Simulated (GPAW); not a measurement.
Crystal: Fe.

```xyz
1
Lattice="0.0000 1.9417 1.9651 1.4984 0.0000 1.9651 1.4984 1.9417 0.0000" Properties=species:S:1:pos:R:3 pbc="T T T"
Fe    0.0000    0.0000    0.0000
```

Program: GPAW 26.7.0. Alike in all runs: task band structure; level PBEsol+U; potentials or basis PAW data sets generated in the run's folder for this functional, pw; spin collinear, ferromagnetic start; cell as given; k mesh 11 × 11 × 11; cutoff (eV) 600; smearing fermi-dirac 0.05 eV.

**Question.** Order these runs on this cell by their pressure, lowest first.
A. U Fe d U = 2 eV
B. U Fe d U = 1 eV
C. U Fe d U = 3 eV
D. U Fe d U = 4 eV
E. U Fe d U = 6 eV

**Answer.** B (3.7 GPa), A (7.0 GPa), C (14.5 GPa), D (21.7 GPa), E (34.6 GPa).

Caveats: the U is typed as a test and isn't derived for this compound; the pressure on the cell as given is tens of GPa (some runs).

Run times: 5 timed runs behind this (PBEsol+U band structure) took 45 to 78 s of wall time each (median 49 s), on one thread of Arm Neoverse V2. The hosts were shared, so the times are rough.
